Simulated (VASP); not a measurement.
# GaSe in VASP: a series of runs

One slab, GaSe, is run at these levels: PBE; tasks: single point.

All numbers are computed with VASP 6.6.1; they aren't measurements. Logs are shortened: lines on timing, memory, paths and dates and some standing lists are left out, and cuts for length are marked.

## (1) The structure

The cell holds a slab with vacuum, 4 atoms: a = 3.742 Å, b = 3.742 Å, c = 10.776 Å, α = 90.00°, β = 90.00°, γ = 120.00°.

## (2) Single point, PBE

The input, INCAR:

```
PREC = Accurate ; ENCUT = 460
EDIFF = 1E-7 ; ISMEAR = 0
SIGMA = 0.05 ; LREAL = F
LASPH = T ; NELM = 120
ALGO = Normal ; ISIF = 2
LWAVE = F ; LCHARG = F
LDIPOL = T ; IDIPOL = 3
DIPOL = 0.5 0.5 0.500 ; GGA = PE
NBANDS = 31 ; LVHAR = T
LVACPOTAV = T
```

The input, KPOINTS:

```
regular mesh
0
Gamma
  9 9 1
```

The input, POSCAR:

```
GaSe
1.0
    3.7420000000      0.0000000000      0.0000000000
   -1.8710000000      3.2406670600      0.0000000000
    0.0000000000      0.0000000000     10.7757000000
Se Ga
2 2
Direct
    0.3333333333      0.6666666667      0.2784041872
    0.3333333333      0.6666666667      0.7215958128
    0.6666666667      0.3333333333      0.3921567044
    0.6666666667      0.3333333333      0.6078432956
```

Potentials or basis: VASP PAW PBE potentials, release 64 (Se, Ga_d).

Command:

```sh
$ cat potpaw_PBE.64/Se/POTCAR potpaw_PBE.64/Ga_d/POTCAR > POTCAR
$ mpirun -np 1 vasp_std > vasp.out
```

OUTCAR:

```text
PREC = Accurate
   ENCUT = 460
   EDIFF = 1E-7
   ISMEAR = 0
   LREAL = F
   LASPH = T
   NELM = 120
   ISIF = 2
   GGA = PE

 Found     12 irreducible k-points:

 Following reciprocal coordinates:
            Coordinates               Weight
  0.000000  0.000000  0.000000      1.000000
  0.111111  0.000000  0.000000      6.000000
  0.222222  0.000000  0.000000      6.000000
  0.333333  0.000000  0.000000      6.000000
  0.444444  0.000000  0.000000      6.000000
  0.111111  0.111111  0.000000      6.000000
   k-points           NKPTS =     12   k-points in BZ     NKDIM =     12   number of bands    NBANDS=     31
   number of dos      NEDOS =    301   number of ions     NIONS =      4
   total plane-waves  NPLWV =  62720
   dimension x,y,z NGX =    28 NGY =   28 NGZ =   80
   dimension x,y,z NGXF=    56 NGYF=   56 NGZF=  160
   ions per type =               2   2
   NGX,Y,Z   is equivalent  to a cutoff of  12.44, 12.44, 12.34 a.u.
   NGXF,Y,Z  is equivalent  to a cutoff of  24.88, 24.88, 24.68 a.u.
 SYSTEM =  unknown system
   PREC   = accura    normal or accurate (medium, high low for compatibility)
   ISTART =      0    job   : 0-new  1-cont  2-samecut
   ICHARG =      2    charge: 1-file 2-atom 10-const
   ISPIN  =      1    spin polarized calculation?
   LNONCOLLINEAR =      F non collinear calculations
   LSORBIT =      F    spin-orbit coupling
   LASPH  =      T    aspherical Exc in radial PAW
   ENCUT  =  460.0 eV  33.81 Ry    5.81 a.u.   6.54  6.54 18.84*2*pi/ulx,y,z
   NELM   =    120;   NELMIN=  2; NELMDL= -5     # of ELM steps
   EDIFF  = 0.1E-06   stopping-criterion for ELM
   LREAL  =      F    real-space projection
   EDIFFG = 0.1E-05   stopping-criterion for IOM
   NSW    =      0    number of steps for IOM
   IBRION =     -1    ionic relax: 0-MD 1-quasi-New 2-CG
   NFREE  =      0    steps in history (QN), initial steepest desc. (CG)
   ISIF   =      2    stress and relaxation
   ISYM   =      2    0-nonsym 1-usesym 2-fastsym
   POTIM  = 0.5000    time-step for ionic-motion
   TEBEG  =    0.0;   TEEND  =   0.0 temperature during run
   PSTRESS=    0.0 pullay stress
   NELECT =      38.0000    total number of electrons
   NUPDOWN=      -1.0000    fix difference up-down
   EMIN   =  10.00;   EMAX   =-10.00  energy-range for DOS
   EFERMI =   0.00;   METHOD = LEGACY
   ISMEAR =     0;   SIGMA  =   0.05  broadening in eV -4-tet -1-fermi 0-gaus
   EFERMI_NEDOS =   21; number of points for ismear=-14 and -15
   IALGO  =     38    algorithm
   IMIX   =      4    mixing-type and parameters
     AMIX     =   0.40;   BMIX     =  1.00
     AMIX_MAG =   1.60;   BMIX_MAG =  1.00
  volume/ion in A,a.u.               =      32.67       220.46
  Fermi-wavevector in a.u.,A,eV,Ry     =   1.084613  2.049621 16.005694  1.176385
  Thomas-Fermi vector in A             =   2.220707
   LORBIT       =      0    0 simple, 1 ext, 2 COOP (PROOUT), +10 PAW based schemes
   GGA     = PE    functional components
   LHFCALC =     F    Hartree Fock is set to
   AEXX    =    0.0000 exact exchange contribution
   IVDW    =     0    specifies the selected vdW correction
   LEPSILON=     F    determine dielectric tensor
   LRPA    =     F    only Hartree local field effects (RPA)
 non-spin polarized calculation
 Gauss-broadening in eV      SIGMA  =   0.05
  energy-cutoff  :      460.00
  volume of cell :      130.67
 maximum number of plane-waves:      2953
 NGX is ok and might be reduce to    28
   NGX = 13   NGY = 13   NGZ = 37

 number of electron      38.0000010 magnetization

 dipolmoment           0.000000      0.000000     -0.000000 electrons x Angstroem

 Free energy of the ion-electron system (eV)
  ---------------------------------------------------
  ext. energy  EPLUGINS =         0.00000000
  ---------------------------------------------------
  free energy    TOTEN  =       -15.08075208 eV

  energy without entropy =      -15.08075208  energy(sigma->0) =      -15.08075208

 E-fermi :   0.5503     XC(G=0):  -7.4755

 val. band max:        0.2773730710   @ k =   0.1111   0.0000   0.0000
 cond. band min:       2.7853061776   @ k =   0.4444   0.0000   0.0000
 fundamental gap:      2.5079331066
 Fermi energy:         0.5503141935

 k-point     1 :       0.0000    0.0000    0.0000
  band No.  band energies     occupation
      1     -14.0315      2.00000
      2     -13.8480      2.00000
      3     -13.8480      2.00000
      4     -13.7659      2.00000
      5     -13.7659      2.00000
      6     -13.7388      2.00000
[... 23 lines left out ...]
     30      10.5511      0.00000
     31      10.5511      0.00000

 k-point     2 :       0.1111    0.0000    0.0000
  band No.  band energies     occupation
      1     -14.0297      2.00000
      2     -13.8774      2.00000
      3     -13.8482      2.00000
      4     -13.7707      2.00000
      5     -13.7661      2.00000
      6     -13.7609      2.00000
[... 23 lines left out ...]
     30      10.1830      0.00000
     31      10.4597      0.00000

 k-point     3 :       0.2222    0.0000    0.0000
  band No.  band energies     occupation
      1     -14.0257      2.00000
      2     -13.9365      2.00000
      3     -13.8494      2.00000
      4     -13.8231      2.00000
      5     -13.7792      2.00000
      6     -13.7475      2.00000
[... 23 lines left out ...]
     30       9.9205      0.00000
     31      10.8800      0.00000

 k-point     4 :       0.3333    0.0000    0.0000
  band No.  band energies     occupation
      1     -14.0241      2.00000
      2     -13.9847      2.00000
      3     -13.8725      2.00000
      4     -13.8514      2.00000
      5     -13.7873      2.00000
      6     -13.7314      2.00000
[... 23 lines left out ...]
     30      10.5940      0.00000
     31      10.9880      0.00000

 k-point     5 :       0.4444    0.0000    0.0000
  band No.  band energies     occupation
      1     -14.0314      2.00000
      2     -14.0023      2.00000
      3     -13.8991      2.00000
      4     -13.8530      2.00000
      5     -13.7924      2.00000
      6     -13.7206      2.00000
[... 23 lines left out ...]
     30      10.9598      0.00000
     31      11.7944      0.00000

 k-point     6 :       0.1111    0.1111    0.0000
  band No.  band energies     occupation
      1     -14.0267      2.00000
      2     -13.9199      2.00000
      3     -13.8497      2.00000
      4     -13.8069      2.00000
      5     -13.7757      2.00000
      6     -13.7529      2.00000
[... 23 lines left out ...]
     30      10.1557      0.00000
     31      10.7443      0.00000

 [... further k-points ...]
[... 5 lines left out ...]
  --------------------------------------------------------------------------------------
  -------------------------------------------------------------------------------------
  Total        1.0430896      1.0430896      2.3489031      0.0000000      0.0000000      0.0000000
  in kB       12.7893510     12.7893510     28.7999675      0.0000000      0.0000000      0.0000000
  external PRESSURE =      18.1262231 kB  Pullay stress =       0.0000000 kB

 VOLUME and BASIS-vectors are now :
 -----------------------------------------------------------------------------
  energy-cutoff  :      460.00
  volume of cell :      130.67
      direct lattice vectors                 reciprocal lattice vectors
     3.742000000  0.000000000  0.000000000     0.267236772  0.154289222  0.000000000
    -1.871000000  3.240667060  0.000000000     0.000000000  0.308578444  0.000000000
     0.000000000  0.000000000 10.775700000     0.000000000  0.000000000  0.092801396

 POSITION                                       TOTAL-FORCE (eV/Angst)
 -----------------------------------------------------------------------------------
     -0.00000      2.16044      3.00000         0.000000     -0.000000      0.105937
     -0.00000      2.16044      7.77570         0.000000     -0.000000     -0.105937
      1.87100      1.08022      4.22576        -0.000000      0.000000     -1.278898
      1.87100      1.08022      6.54994        -0.000000      0.000000      1.278898
 -----------------------------------------------------------------------------------
    total drift:                               -0.000002      0.000001      0.000000

  FREE ENERGIE OF THE ION-ELECTRON SYSTEM (eV)
  ---------------------------------------------------
  free  energy   TOTEN  =       -15.0807520832 eV

  energy  without entropy=      -15.0807520832  energy(sigma->0) =      -15.08075208
```

OSZICAR:

```text
N       E                     dE             d eps       ncg     rms          rms(c)
DAV:   1     0.301194461216E+03    0.30119E+03   -0.16310E+04   821   0.143E+03
DAV:   2     0.276724776231E+02   -0.27352E+03   -0.25952E+03   788   0.427E+02
DAV:   3    -0.136083494993E+02   -0.41281E+02   -0.40807E+02   922   0.119E+02
DAV:   4    -0.153072763123E+02   -0.16989E+01   -0.16953E+01   909   0.276E+01
DAV:   5    -0.153456574152E+02   -0.38381E-01   -0.38378E-01   852   0.377E+00    0.518E+00
DAV:   6    -0.151229071937E+02    0.22275E+00   -0.33636E-01  1122   0.940E+00    0.317E+00
DAV:   7    -0.150801478291E+02    0.42759E-01   -0.21052E-01   887   0.259E+00    0.703E-01
DAV:   8    -0.150802385153E+02   -0.90686E-04   -0.27229E-02   909   0.152E+00    0.273E-01
DAV:   9    -0.150806650161E+02   -0.42650E-03   -0.42710E-03   850   0.636E-01    0.106E-01
DAV:  10    -0.150807395412E+02   -0.74525E-04   -0.62254E-04   815   0.207E-01    0.418E-02
DAV:  11    -0.150807802541E+02   -0.40713E-04   -0.29529E-04   847   0.780E-02    0.247E-02
DAV:  12    -0.150807599461E+02    0.20308E-04   -0.51720E-05   858   0.337E-02    0.153E-02
DAV:  13    -0.150807510445E+02    0.89016E-05   -0.17578E-05   823   0.196E-02    0.727E-03
DAV:  14    -0.150807516754E+02   -0.63091E-06   -0.11169E-06   934   0.974E-03    0.332E-03
DAV:  15    -0.150807521547E+02   -0.47931E-06   -0.75240E-07   806   0.720E-03    0.614E-04
DAV:  16    -0.150807520832E+02    0.71536E-07   -0.43865E-08   661   0.230E-03
   1 F= -.15080752E+02 E0= -.15080752E+02  d E =-.270619E-15
```

stdout:

```text
POSCAR found type information on POSCAR SeGa
 POSCAR found :  2 types and       4 ions
 scaLAPACK will be used
 LDA part: xc-table for (Slater+PW92), standard interpolation
 POSCAR, INCAR and KPOINTS ok, starting setup
 FFT: planning ... GRIDC
[... 28 lines left out ...]
|                                                                             |
|     Did not find any points to average over, which means that no vacuum     |
|     field-free region was found. Please increase the size of  your cell     |
|     in the dimension of the dipole correction to obtain accurate            |
|     workfunction values.                                                    |
|                                                                             |
 -----------------------------------------------------------------------------
```

It took 24 s on 1 thread of Intel Xeon 6975P-C (Granite Rapids), shared host; peak memory 0.24 GiB.

These settings aren't checked as converged: the numbers below hold their error.

What came out:

```yaml
Free_energy: -15.0808 eV
Largest_force: 1.279 eV/Å
Band_gap_on_the_k_mesh: 2.51 eV, indirect (least direct gap 2.57 eV)
```

## (3) Single point, PBE

This run uses another cell than the first one, of 50.86 Å³/atom, 1.557 times its volume.

INCAR is that of step 2.

The input, KPOINTS:

```
regular mesh
0
Gamma
  7 7 1
```

The input, POSCAR:

```
GaSe
1.0
    3.7420000000      0.0000000000      0.0000000000
   -1.8710000000      3.2406670600      0.0000000000
    0.0000000000      0.0000000000     16.7757000000
Se Ga
2 2
Direct
    0.3333333333      0.6666666667      0.3576601871
    0.3333333333      0.6666666667      0.6423398129
    0.6666666667      0.3333333333      0.4307279577
    0.6666666667      0.3333333333      0.5692720423
```

Potentials or basis: VASP PAW PBE potentials, release 64 (Se, Ga_d).

Command:

```sh
$ cat potpaw_PBE.64/Se/POTCAR potpaw_PBE.64/Ga_d/POTCAR > POTCAR
$ mpirun -np 1 vasp_std > vasp.out
```

Wall time 34 s (1 thread of Intel Xeon 6975P-C (Granite Rapids), shared host); peak memory 0.29 GiB.

The run converged, but some of its settings lie outside the range that counts as converged, so its numbers aren't taken as properties of the slab.

What came out:

```
Free energy                            : -15.0684 eV
Largest force                          : 1.259 eV/Å
Band gap on the k mesh                 : 2.39 eV, indirect (least direct gap 2.48 eV)
Ionisation potential of the upper face : 5.97 eV
```

## (4) Single point, PBE

This run uses another cell than the first one, of 50.86 Å³/atom, 1.557 times its volume.

Edit INCAR of step 3 so:

```diff
@@ -2,3 +2,3 @@
 EDIFF = 1E-7 ; ISMEAR = 0
-SIGMA = 0.05 ; LREAL = F
+SIGMA = 0.02 ; LREAL = F
 LASPH = T ; NELM = 120
```

KPOINTS is that of step 3.

POSCAR is that of step 3.

Command:

```sh
$ cat potpaw_PBE.64/Se/POTCAR potpaw_PBE.64/Ga_d/POTCAR > POTCAR
$ mpirun -np 1 vasp_std > vasp.out
```

Wall time 35 s (1 thread of Intel Xeon 6975P-C (Granite Rapids), shared host); peak memory 0.29 GiB.

These settings aren't checked as converged: the numbers below hold their error.

Results:

```
Free energy                            : -15.0684 eV
Largest force                          : 1.259 eV/Å
Band gap on the k mesh                 : 2.39 eV, indirect (least direct gap 2.48 eV)
Ionisation potential of the upper face : 5.97 eV
```

## (5) For comparison

An earlier run on the cell as given: functional PBE; potentials or basis VASP PAW PBE potentials, release 64 (Se, Ga_d); cutoff 520 eV; k mesh 8 × 8 × 2; occupations fermi-dirac, width 0.05 eV; no spin polarisation.

- Pressure: 3.1 GPa
- Largest force: 1.227 eV/Å
- Band gap on the k mesh: 1.20 eV, direct
